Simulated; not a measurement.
# HfTe2 (P-3m1): settings compared

One crystal, HfTe2, is run at these levels: PBE+D3(BJ)+U, r2SCAN+rVV10; tasks: projected density of states, single point, Wannier functions.

All numbers are computed with an electronic-structure code; they aren't measurements. Logs are shortened: lines on timing, memory, paths and dates and some standing lists are left out, and cuts for length are marked.

## Step 1: The crystal as given

Symmetry: P-3m1, No. 164, trigonal system. Conventional cell: a = 3.992 Å, b = 3.992 Å, c = 7.032 Å, α = 90.00°, β = 90.00°, γ = 120.00°. Hf (site symmetry -3m) is surrounded by 6 Te at 2.89 Å. Te (site symmetry 3m) has 3 Hf at 2.89 Å as nearest neighbours.

The cell is a database's computed one.

## Step 2: Projected density of states, PBE+D3(BJ)+U

File input.yaml:

```yaml
crystal:
  lattice:
    - [3.9924001523, 0.0, 0.0]
    - [-1.9962000762, 3.457519954, 0.0]
    - [0.0, 0.0, 7.03236271]
  atoms:
    - { symbol: Hf, position: [0.0, 0.0, 0.0] }
    - { symbol: Te, position: [0.6666666667, 0.3333333333, 0.75269935] }
    - { symbol: Te, position: [0.3333333333, 0.6666666667, 0.24730065] }
hamiltonian:
  xc: pbe
  pseudopotentials: { kind: nc, source: spms }
  dispersion: d3bj
  hubbard:
    sites: [{ species: Hf, l: d, u_eff: 3.5 }]
    projectors: all-electron-ortho-atomic
kpoints:
  mp_grid: { grid: [8, 8, 4] }
scf:
  occupations: { method: gaussian, width: 0.1 }
  n_extra_bands: 32
  initial_density: { chi_scale: 0.0 }
output:
  forces: true
  stress: true
  eigenvalues: true
  dos: { projected: true, de: 0.05, nscf_kmesh: { grid: [12, 12, 6] } }
```

Potentials or basis: SPMS NC.

Launch:

```
> dft run input.yaml --threads 2 --pin off --max-ram 5120MiB --backend cpu --events-out ev --progress --plain --runs-dir out
```

Standard output:

```text
Warning: RAYON_NUM_THREADS=2 ignored (pool sized by the plan → 2); use --threads N
scf.n_extra_bands = 32 over 22 filled bands (N_el = 44.0): the run solves 54 bands
Engine: dft, aarch64-unknown-linux-gnu
Pseudopotentials: kind: nc
Pseudopotential: Hf, nc, valence charge 12, recommended cutoff 408.17079368981996 eV (normal), Hf.nc.paw
Pseudopotential: Te, nc, valence charge 16, recommended cutoff 680.2846561497 eV (normal), Te.nc.paw
Functional definition: PBE
  parameter kappa = 0.804
  parameter beta = 0.06672455060314922
  exchange = pbe_x(kappa = kappa, mu = beta*pi^2/3)
  correlation = pbe_c(beta = beta)
Crystal: 3 atoms, lattice volume = 97.073 Å³
Basis set: ecut = 680.2846561497 eV, 3911 PW (Γ), exchange–correlation on 72×72×120 points (8 copies of the dense FFT grid, shifted against one another)
Bands: 54, of which v1, the nominal top of the filled ones, is band 22 counted from 1 (21 counted from 0)
Symmetry: 12 space group operations
Space group: P-3m1 (ITA 164), of the structure as read, at distance tolerance 4.6e-5 Å
k-points: 35 of 256
Non-local potential: Hf, projectors of the file, l = 0: 2, l = 1: 2, l = 2: 2, l = 3: 2
Non-local potential: Te, projectors of the file, l = 0: 2, l = 1: 2, l = 2: 2
Initial density: superposition of atomic densities (chi_scale 0, normalization cell)
Initial wavefunctions: pseudopotential atomic-orbital guess
Functional: x = pbe(κ = 0.804, μ = 0.2195149727645171), c = pbe(β = 0.06672455060314922)
SCF iter   1: F=—  HF=-6949.309846 eV  |F-HF|=—  |Δ(HF+E_count)|=         —  Δρ=3.71e-2  dr2=2.68e0  ethr=3.10e-3  ⟨swp⟩=6.1  Hψ=9944  notcnv=0  defer=675
preconditioner: auto → Resta (q_TF=auto, 2.391 Å⁻¹)  ε∞=1.8  [insulator: Δε(μ)=0.879 eV  Ē_g=17.240 eV  σ=0.100 eV  W_gap=1.00  n_scr=22 (ndim 8)  ℏωp=15.1 eV  f_vac=0.030  D(μ)=0.00/eV (n_scr^D=0)  ε∞_Penn≈1.8]
SCF iter   2: F=—  HF=-6948.879939 eV  |F-HF|=—  |Δ(HF+E_count)|=   4.30e-1  Δρ=1.79e-2  dr2=7.79e-1  ethr=3.10e-3  ⟨swp⟩=2.8  Hψ=2491  notcnv=0  defer=882
preconditioner: auto → LDOS  [metal: Δε(μ)=0.033 eV  Ē_g=17.013 eV  σ=0.100 eV  W_gap=0.18  n_scr=22 (ndim 8)  ℏωp=15.1 eV  f_vac=0.037  D(μ)=0.71/eV (n_scr^D=2)  β→1.0]
SCF iter   3: F=—  HF=-6948.907980 eV  |F-HF|=—  |Δ(HF+E_count)|=   2.80e-2  Δρ=7.93e-3  dr2=1.08e-1  ethr=1.77e-3  ⟨swp⟩=2.0  Hψ=1435  notcnv=0  defer=882
SCF iter   4: F=—  HF=-6948.924657 eV  |F-HF|=—  |Δ(HF+E_count)|=   1.67e-2  Δρ=3.37e-3  dr2=2.30e-2  ethr=2.46e-4  ⟨swp⟩=2.1  Hψ=1927  notcnv=0  defer=883
SCF iter   5: F=—  HF=-6948.922781 eV  |F-HF|=—  |Δ(HF+E_count)|=   1.88e-3  Δρ=1.07e-3  dr2=1.61e-3  ethr=5.23e-5  ⟨swp⟩=1.6  Hψ=1860  notcnv=0  defer=883
SCF iter   6: F=—  HF=-6948.923177 eV  |F-HF|=—  |Δ(HF+E_count)|=   3.96e-4  Δρ=2.54e-4  dr2=6.94e-5  ethr=3.67e-6  ⟨swp⟩=2.6  Hψ=1524  notcnv=0  defer=883
SCF iter   7: F=—  HF=-6948.923075 eV  |F-HF|=—  |Δ(HF+E_count)|=   1.02e-4  Δρ=3.57e-5  dr2=1.35e-6  ethr=1.58e-7  ⟨swp⟩=2.3  Hψ=1679  notcnv=0  defer=883
SCF iter   8: F=-6948.923076 eV  HF=-6948.923076 eV  |F-HF|=1.19e-8  |Δ(HF+E_count)|=   7.35e-7  Δρ=5.18e-6  dr2=2.91e-8  ethr=2.27e-10  ⟨swp⟩=18.6  Hψ=19089  notcnv=0
SCF 1 converged in 8 iterations: F = -6948.923076 eV  dr2 = 2.91e-8
NSCF: frozen V_eff on 100 k-points
SCF converged after 8 iterations
Free energy (F): -6948.923076 eV
Harris-Foulkes:  -6948.923076 eV  (|F-HF|=1.19e-8)
Internal energy: -6948.922924 eV  (E = F + TS)
E sigma→0 (E₀):  -6948.923000 eV
Entropy (-TS):   -0.000151 eV (-0.050 meV/atom)
Fermi energy:    9.976548 eV
--- Per-component energies (eV) ---
  E_band       = -700.513545
  E_kinetic    = 2965.930951
  E_local      = -5023.552591  (includes V_loc(G=0)·N_el)
  E_nonlocal   = -1089.654159
  E_hartree    = 1732.364287
  E_xc         = -1573.606768
  E_vxc        = -1019.553819  (∫ρ·V_xc dr)
  E_hubbard    = 3.105949  (on-site DFT+U / exact-exchange correction)
  E_vhub       = 1.593504  (the Hubbard potential's part of the band-sum identity)
  E_ewald      = -3962.304424
  E_disp       = -1.206170  (pairwise vdW)
  E_smearing   = -0.000151  (= −TS)
  E_closure    = 0.000000  (closes the sum)
  Σ components = -6948.923076   (vs F -6948.923076, Δ=0.00e0)
--- Forces (eV/Å), atoms counted from 1 ---
  atom   1  Hf     0.00000000     0.00000000     0.00000000
  atom   2  Te    -0.00000000    -0.00000000    -0.44155644
  atom   3  Te     0.00000000     0.00000000     0.44155644
  max |Σ_I F_I| component: 4.63e-18 eV/Å
--- Stress (GPa, compression-positive) ---
        2.379729      -0.000000      -0.000000
       -0.000000       2.379729       0.000000
       -0.000000       0.000000       0.932503
  P = ⅓ Tr σ = 1.8973 GPa (18.973 kbar)
--- Band table (eV; the first three rows and the last of 35) ---
  k-point 0: bands = ["-54.1802", "-26.7324", "-26.7324", "-26.7275", "-26.7275", "-26.7097", "-26.7097", "-26.7097", "-26.7097", "-26.6999", "-26.6998", "-22.7181", "-22.7159", "-22.7159", "-2.5642", "-1.2276", "4.7464", "7.3391", "7.3391", "9.3229", "9.8355", "9.8355", "11.0308", "11.0346", "11.0346", "13.5028", "13.5028", "13.6101", "13.7994", "16.7028", "16.7028", "18.5964", "18.8716", "20.3313", "20.4199", "20.6674", "20.6674", "20.7930", "20.7930", "21.1439", "22.2455", "22.2455", "25.0406", "25.0406", "26.2898", "26.8766", "27.6048", "27.6048", "27.7651", "27.7651", "29.7778", "29.9832", "30.9973", "30.9973"]
  k-point 1: bands = ["-54.1801", "-26.7325", "-26.7325", "-26.7274", "-26.7274", "-26.7098", "-26.7098", "-26.7096", "-26.7096", "-26.7002", "-26.6994", "-22.7181", "-22.7159", "-22.7159", "-2.4891", "-1.3662", "5.1565", "7.3542", "7.3542", "8.3520", "9.7727", "9.7727", "11.0312", "11.0312", "11.3260", "13.6475", "13.6475", "13.8546", "14.4779", "16.7080", "16.7080", "17.7005", "18.6301", "19.7531", "19.7531", "19.8748", "21.1541", "21.5164", "21.5164", "22.0425", "22.4512", "22.4512", "24.7438", "24.7438", "25.3220", "26.7545", "27.0472", "27.0472", "28.9144", "28.9144", "29.2371", "29.5386", "31.4998", "31.4998"]
  k-point 2: bands = ["-54.1800", "-26.7327", "-26.7327", "-26.7272", "-26.7272", "-26.7098", "-26.7098", "-26.7095", "-26.7095", "-26.7003", "-26.6992", "-22.7181", "-22.7159", "-22.7159", "-2.3939", "-1.5218", "5.7978", "7.3630", "7.3698", "7.3698", "9.7121", "9.7121", "11.0272", "11.0272", "11.4433", "13.8028", "13.8028", "13.9761", "15.4999", "16.6748", "16.6748", "17.2817", "18.0005", "19.1442", "19.5282", "19.5282", "21.1069", "21.1069", "21.9819", "23.3615", "23.3615", "23.5930", "24.4524", "24.5155", "24.5155", "25.5293", "26.2877", "26.2877", "27.8157", "30.7686", "30.7686", "32.1158", "32.2583", "32.2583"]
  k-point 34: bands = ["-54.1796", "-26.7320", "-26.7277", "-26.7264", "-26.7256", "-26.7117", "-26.7116", "-26.7099", "-26.7099", "-26.6976", "-26.6973", "-22.7677", "-22.7490", "-22.6953", "-0.9669", "-0.8882", "5.0903", "5.8226", "6.2873", "6.8565", "7.4346", "7.6757", "11.3123", "12.0390", "12.1744", "13.0843", "13.9738", "14.8946", "14.9995", "15.9932", "16.5081", "17.6689", "18.8924", "19.8340", "19.8785", "21.5797", "21.6140", "23.1336", "23.1989", "24.4047", "25.0464", "25.7212", "26.1206", "26.4780", "27.1717", "27.3280", "28.0704", "28.2050", "28.6108", "28.8739", "29.7270", "29.8064", "30.0354", "30.5851"]
Occupation matrices written to <dir>
```

Run time: 32 s. Hardware: 2 threads of Arm Neoverse V1, shared host; peak memory 0.92 GiB.

Results:

| Item | Value |
| --- | --- |
| Free energy | -6948.9231 eV |
| Pressure | 1.9 GPa |
| Largest force | 0.442 eV/Å |
| Band gap on the k mesh | 0.29 eV, indirect (least direct gap 1.20 eV) |

Forces on the atoms (eV/Å):
```
Hf   0.000  0.000  0.000
Te   0.000  0.000 -0.442
Te   0.000  0.000  0.442
```

States per cell in windows of 1 eV (zero at the valence-band top; states under -8 eV left out):
| from (eV) | total | Te 5p | Hf 5d | Hf 6s | Te 5s | Hf 5p |
| --- | --- | --- | --- | --- | --- | --- |
| -8.0 | 0.00 | 0.00 | 0.00 | 0.00 | 0.00 | 0.00 |
| -7.0 | 0.00 | 0.00 | 0.00 | 0.00 | 0.00 | 0.00 |
| -6.0 | 0.28 | 0.17 | 0.04 | 0.06 | 0.01 | 0.00 |
| -5.0 | 2.16 | 1.46 | 0.24 | 0.28 | 0.14 | 0.01 |
| -4.0 | 2.23 | 1.67 | 0.45 | 0.04 | 0.04 | 0.01 |
| -3.0 | 4.46 | 3.04 | 1.21 | 0.03 | 0.10 | 0.01 |
| -2.0 | 2.34 | 1.96 | 0.27 | 0.01 | 0.05 | 0.01 |
| -1.0 | 0.52 | 0.45 | 0.06 | 0.00 | 0.00 | 0.00 |
| 0.0 | 0.79 | 0.10 | 0.63 | 0.02 | 0.01 | 0.00 |
| 1.0 | 2.05 | 0.31 | 1.62 | 0.03 | 0.02 | 0.00 |
| 2.0 | 3.46 | 0.49 | 2.55 | 0.23 | 0.04 | 0.00 |
| 3.0 | 3.55 | 1.09 | 1.66 | 0.11 | 0.11 | 0.00 |
| 4.0 | 2.08 | 0.45 | 0.39 | 0.28 | 0.10 | 0.00 |
| 5.0 | 2.01 | 0.29 | 0.14 | 0.30 | 0.07 | 0.00 |
| 6.0 | 2.29 | 0.10 | 0.08 | 0.06 | 0.02 | 0.00 |
| 7.0 | 3.19 | 0.10 | 0.05 | 0.06 | 0.01 | 0.00 |

Eigenvalues of the final occupation matrices:
| site | spin | trace | eigenvalues |
| --- | --- | --- | --- |
| site 1 | 1 | 1.32 | 0.15 0.16 0.16 0.42 0.42 |

Caveat: spin-orbit coupling is left out, which moves the levels of the heavy elements; the U is typed as a test and isn't derived for this compound. A k mesh can miss the band edges.

## Step 3: Single point, r2SCAN+rVV10, 32.36 Å³/atom

File input.yaml:

```yaml
crystal:
  lattice:
    - [3.9924001523, 0.0, 0.0]
    - [-1.9962000762, 3.457519954, 0.0]
    - [0.0, 0.0, 7.03236271]
  atoms:
    - { symbol: Hf, position: [0.0, 0.0, 0.0] }
    - { symbol: Te, position: [0.6666666667, 0.3333333333, 0.75269935] }
    - { symbol: Te, position: [0.3333333333, 0.6666666667, 0.24730065] }
hamiltonian:
  xc: r2scan
  pseudopotentials: { kind: nc, accuracy: standard }
  dispersion: rvv10
kpoints:
  mp_grid: { grid: [8, 8, 4] }
scf:
  occupations: { method: methfessel_paxton, width: 0.15 }
output:
  forces: true
  stress: true
  eigenvalues: true
```

Potentials or basis: PseudoDojo standard (PBE files).

Launch:

```
> dft run input.yaml --threads 2 --pin off --max-ram 5120MiB --backend cpu --events-out ev --progress --plain --runs-dir out
```

It took 30 s on 2 threads of Arm Neoverse V1, shared host; peak memory 1.1 GiB.

Results (log left out):

| Property | Result |
| --- | --- |
| Free energy | -7354.0960 eV |
| Largest force | 0.089 eV/Å |
| Band gap on the k mesh | none (metal or under the smearing width) |

Caveat: the meta-GGA runs on potentials made for a GGA; the rVV10 pressure on norm-conserving files is uncertain; the potentials were made for another functional, which shifts forces and pressure.

(Continued in part 2 of 2.)
